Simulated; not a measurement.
Runs of the program on MnPd. Symmetry: Pm-3m, No. 221, cubic system. Conventional cell: a = 3.110 Å, b = 3.110 Å, c = 3.110 Å, α = 90.00°, β = 90.00°, γ = 90.00°. Around Pd (site symmetry m-3m) lie 8 Mn at 2.69 Å. Mn (site symmetry m-3m) has 8 Pd at 2.69 Å as nearest neighbours. The cell comes from a database or a generator and needn't be the stable form of this composition.

```csv
task,level,spin,cell,k mesh,cutoff (eV),smearing,points for each segment of the path,gap on the mesh (eV),pressure (GPa),moment (μB)
band structure,r2SCAN,"collinear, ferromagnetic start",as given,9 × 9 × 9,500,fermi-dirac 0.05 eV,14,none,(b),4.64
band structure,PBEsol,"non-collinear, ferromagnetic start, SOC",as given,7 × 7 × 7,420,fermi-dirac 0.05 eV,14,none,-5.2,(a)
relaxation of cell and atoms,BLYP,"collinear, ferromagnetic start",relaxed,9 × 9 × 9,420,fermi-dirac 0.05 eV,-,none,0.0,4.34
single point,PBE,"collinear, ferromagnetic start",as given,9 × 9 × 9,420,gaussian 0.012 eV,-,none,0.7,(c)
band structure,RPBE,"collinear, ferromagnetic start",as given,9 × 9 × 9,420,fermi-dirac 0.05 eV,14,none,5.8,4.40
```

Alike in all rows: potentials or basis built-in PAW.

Problem. Fill in the values left out.

Solution. (a) 4.52; (b) 0.6; (c) 4.30.

Caveats: the PAW data sets come from PBE, with cores solved anew for the run's functional, which leaves a small shift of forces and pressure (some runs); the magnetic or orbital state may not be the lowest (some runs); the thresholds are loose for stress (some runs); the plane-wave basis is chosen anew once the cell has moved, so the energies of steps on either side of that aren't comparable (some runs).

A k mesh can miss the band edges, and rows without SOC leave out spin-orbit coupling on Pd.

A gap of «none» marks a metal or a gap under the smearing width.

Wall-clock times with 2 atoms in the input: PBE single point, 2.5 s; RPBE band structure, 3.7 s; r2SCAN band structure, 7.2 s; BLYP cell relaxation, 9.4 s; PBEsol band structure with spin-orbit coupling, 29 s. They ran on 2 threads of Arm Neoverse V2. Launch command: `dft run input.yaml --threads 2 --pin off --max-ram 5632MiB --backend cpu --events-out ev --progress --plain --runs-dir out`. This isn't a like-for-like benchmark. The hosts were shared, so the times are rough. The program was a development build.
